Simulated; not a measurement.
**SiC: a trial structure relaxed**

Where does this trial cell of SiC go when cell and atoms are let free?

The COD entry's cell or inner coordinates are ideal or old and differ from later refinements, so a difference from it is no clean test against experiment.

Program: an electronic-structure code. Level of theory: DFT PBE, scalar-relativistic, plane waves, PAW. These are calculated values, not measurements.

**1. The starting structure**

The structure is cubic, space group F-43m (No. 216). Conventional cell: a = 4.348 Å, b = 4.348 Å, c = 4.348 Å, α = 90.00°, β = 90.00°, γ = 90.00°. Si (site symmetry -43m) is surrounded by 4 C at 1.88 Å. C (site symmetry -43m) has 4 Si at 1.88 Å as nearest neighbours.

Structure file:

```
Si C
1.0
     0.00000    2.17400    2.17400
     2.17400    0.00000    2.17400
     2.17400    2.17400    0.00000
Si C
1 1
Direct
  0.00000 0.00000 0.00000
  0.25000 0.25000 0.25000
```

The start is a polymorph listed in a database, not an invented cell.

**2. Probe: one point on a coarse mesh**

Contents of input.yaml:

```yaml
crystal:
  lattice:
    - [0.0, 2.17400002, 2.17400002]
    - [2.17400002, 0.0, 2.17400002]
    - [2.17400002, 2.17400002, 0.0]
  atoms:
    - { symbol: Si, position: [0.0, 0.0, 0.0] }
    - { symbol: C, position: [0.25, 0.25, 0.25] }
basis:
  ecutwfc: 420
kpoints:
  mp_grid: { grid: [6, 6, 6] }
hamiltonian:
  xc: pbe
scf:
  occupations: { method: gaussian, width: 0.1 }
  lower_state_search: "off"
output:
  forces: true
  stress: true
  eigenvalues: true
```

On the command line:

```bash
$ dft run input.yaml --threads 1 --pin off --max-ram 2560MiB --backend cpu --events-out ev --progress --plain --runs-dir out
```

Further runs follow: coarse relaxation; full relaxation.

Before running it: what results should come out? Wanted: conventional cell; volume; energy over the elements; gap on the mesh.

The runs gave:

| quantity | value |
| --- | --- |
| symmetry at the end (tolerance 0.02 Å) | space group F-43m (No. 216) |
| conventional cell | a = 4.379 Å, b = 4.379 Å, c = 4.379 Å, α = 90.00°, β = 90.00°, γ = 90.00° |
| volume | 10.50 Å³/atom |
| energy over the elements | -0.20 eV/atom |
| gap on the mesh | 1.37 eV |

What this shows: The space group F-43m (No. 216) is kept, and the volume per atom grows by 2.2 % from the first guess. A negative formation energy is needed for stability but isn't enough; other structures and compounds were not set against it here. No finished test with a distortion of lower symmetry is shown, so the end may be a saddle point. Against the measured lattice constant a of SiC, 4.3589 Å (powder; quoted in “On-Demand CMOS-Compatible Fabrication of Ultrathin Self-Aligned SiC Nanowire Arrays”, 2018, pmc:6267454), the calculated 4.379 Å is off by +0.5 %. That is the cell relaxed with PBE. The calculation is for a static lattice.

**Sources of the measured values.**

“On-Demand CMOS-Compatible Fabrication of Ultrathin Self-Aligned SiC Nanowire Arrays”, 2018, pmc:6267454 quotes, for a powder of SiC: lattice constant a 4.3589 Å.

Wall-clock times with 2 atoms in the input, where recorded: PBE single point, 0.48 s; PBE cell relaxation (2 runs), 1.8 to 3.1 s each. They ran on one thread of Arm Neoverse V2. Each time covers all that its run computed. The hosts were shared, so the times are rough. The program was a development build.
